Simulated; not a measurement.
Equilibrium volume of YSb by functional

```
Y Sb
1.0
     0.00000    3.09500    3.09500
     3.09500    0.00000    3.09500
     3.09500    3.09500    0.00000
Y Sb
1 1
Direct
  0.50000 0.50000 0.50000
  0.00000 0.00000 0.00000
```

Conventional cell: a = 6.190 Å, b = 6.190 Å, c = 6.190 Å, α = 90.00°, β = 90.00°, γ = 90.00°. Y (atom 1) is surrounded by 6 Sb at 3.10 Å. Sb (atom 2) is surrounded by 6 Y at 3.10 Å.

The cell is COD entry 1537612, as deposited and not checked against the literature; nothing was relaxed. It differs from other determinations.

Spin–orbit coupling is left out, though it moves levels of the heavy atoms by tenths of an eV or more.

All-electron LAPW, scalar-relativistic.

Settings: a Γ-centred 11×11×11 k mesh, Fermi–Dirac smearing of 0.03 eV, basis error target 1 meV/atom, no spin polarisation.

With PBE, a Birch–Murnaghan fit over five volumes gives V0 = 29.85 Å³/atom, B0 = 59.8 GPa and B0′ = 4.12. At the listed cell (29.65 Å³/atom) the functionals give these pressures:

| functional | P (GPa) |
| --- | --- |
| PBE | 0.41 |
| LDA | -3.92 |
| PBEsol | -2.19 |
| r²SCAN | 0.62 |

(1) Taking the stiffness at this cell, B = B0 + B0′P = 61.5 GPa, to hold for all functionals, estimate each one's zero-pressure volume for this shape.

(2) A second r²SCAN run at V/V(cell) = 0.96 gives 3.54 GPa. Use both r²SCAN points to improve its estimate.

Answers

(1) Murnaghan's form from the cell, V0 = V (1 − B0′P/B)^(−1/B0′), gives LDA 28.02, PBEsol 28.68, r²SCAN 29.96 Å³/atom, against 29.85 for PBE; in length, LDA -2.1 %, PBEsol -1.3 %, r²SCAN +0.1 % from PBE. Each functional's own stiffness differs, by 20 to 30 % at times, and the shifts of volume are uncertain by as much.

(2) The mean modulus over that step is −ΔP/Δln V = 71 GPa. A Murnaghan curve with the same B0′ through both points has B0 = 63 GPa and V0 = 29.94 Å³/atom, which confirms the first estimate of 29.96.

Time and hardware: 9 timed runs behind this (inputs of 2 atoms) needed 10 to 24 s of wall time each (median 20 s), on one thread of Arm Neoverse V1 or Arm Neoverse V2. Launch command: `dft run input.yaml --threads 1 --pin off --max-ram 2048MiB --backend cpu --events-out ev --progress --plain --runs-dir out`. The hosts were shared, and the program was a development build.
